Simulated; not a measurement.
A (001) slab of InHg (R-3m (No. 166)), 6 planes, outer planes Hg (top) and In (bottom), with 6 atoms (In3Hg3) in a surface cell of A = 12.314 Å², as cut from the bulk:

```xyz
6
Lattice="3.7708 0.0000 0.0000 -1.8854 3.2656 0.0000 0.0000 0.0000 26.0995" Properties=species:S:1:pos:R:3 pbc="T T T"
In    0.0000    2.1770    7.5000
Hg    1.8854    1.0885    9.7199
In    0.0000    0.0000   11.9398
Hg    0.0000    2.1770   14.1597
In    1.8854    1.0885   16.3796
Hg    0.0000    0.0000   18.5995
```

Theory: DFT PBE, scalar-relativistic, plane waves, PAW. Plane waves to 420 eV, a k mesh through Γ of 9×9×1 on the computed 6-atom cell and Gaussian smearing (0.10 eV); no spin polarisation. A dipole correction removes the field between periodic images along c.

Against the same 6 atoms in the bulk, the slab as cut lies 0.536 eV higher and the relaxed slab 0.511 eV higher.

**Question.** Work out the surface energy before and after relaxation.

**Answer.** The slab has two faces, so γ = (E_slab − N·E_bulk)/(2A), the mean of both. As cut: 0.536/(2 × 12.314) = 0.0218 eV/Å², and 1 eV/Å² = 16.02 J/m², so γ = 0.35 J/m². Relaxed: 0.511/(2 × 12.314) = 0.0207 eV/Å² = 0.33 J/m². Relaxation recovers 5 % of the cost of cutting.

**Question.** What is the ideal work of this cut, per area?

**Answer.** Griffith's ideal work is 2γ: 0.70 J/m² if the new faces stay rigid, 0.66 J/m² if they relax. One thickness was run, 6 planes, so γ can still shift with it.

Wall times, where recorded: PBE single point (2 runs, 2 to 6 atoms), 8.4 to 19 s each on one thread (processor not recorded); PBE cell relaxation (2 atoms), 21 s on one thread of Arm Neoverse V2; PBE relaxation (6 atoms), 91 s on one thread (processor not recorded). Each time covers all that its run computed. Some hosts were shared, so the times are rough. The program was a development build.
